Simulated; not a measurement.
# ThP: a sweep of one setting

```
CELL_PARAMETERS angstrom
0.00000 2.91350 2.91350
2.91350 0.00000 2.91350
2.91350 2.91350 0.00000
ATOMIC_POSITIONS crystal
Th 0.00000 0.00000 0.00000
P 0.50000 0.50000 0.50000
```

Atoms are numbered in the order listed.

The conventional cell has a = 5.827 Å, b = 5.827 Å, c = 5.827 Å, α = 90.00°, β = 90.00°, γ = 90.00°. Th (atom 1) is surrounded by 6 P at 2.91 Å. P (atom 2) is surrounded by 6 Th at 2.91 Å.

The cell is COD entry 2300553, as deposited and not checked against the literature; nothing was relaxed.

Spin–orbit coupling is left out, though it moves levels of the heavy atoms by tenths of an eV or more.

The calculation used DFT, PBE, PAW with the program's default frozen-core files, scalar-relativistic.

The runs use a Γ-centred 11×11×11 k mesh, Fermi–Dirac smearing of 0.03 eV, cutoff 420 eV, no spin polarisation. One setting is then changed at a time.

P includes the program's estimate of the Pulay (finite-basis) term, listed apart; without it the pressure would be far more sensitive to the cutoff.

```json
{"PAW cutoff (eV)": "420 (base)", "free energy less the base's (meV/atom)": "0.0", "P (GPa)": "1.81", "Pulay term in P (GPa)": "0.02"}
{"PAW cutoff (eV)": "150", "free energy less the base's (meV/atom)": "3427", "P (GPa)": "4.04", "Pulay term in P (GPa)": "39.35"}
{"PAW cutoff (eV)": "200", "free energy less the base's (meV/atom)": "1229", "P (GPa)": "?", "Pulay term in P (GPa)": "24.65"}
{"PAW cutoff (eV)": "300", "free energy less the base's (meV/atom)": "50.9", "P (GPa)": "?", "Pulay term in P (GPa)": "2.55"}
{"PAW cutoff (eV)": "350", "free energy less the base's (meV/atom)": "5.4", "P (GPa)": "1.81", "Pulay term in P (GPa)": "0.42"}
{"PAW cutoff (eV)": "600", "free energy less the base's (meV/atom)": "-0.8", "P (GPa)": "1.80", "Pulay term in P (GPa)": "0.00"}
```

Fill in "P (GPa)" for the row "300".

1.74.

What belongs in the row "200", column "P (GPa)"?

1.21.

Cost: 6 timed runs behind this (inputs of 2 atoms) needed 2.2 to 12 s of wall time each (median 2.6 s), on one thread (processor not recorded). The program was a development build.
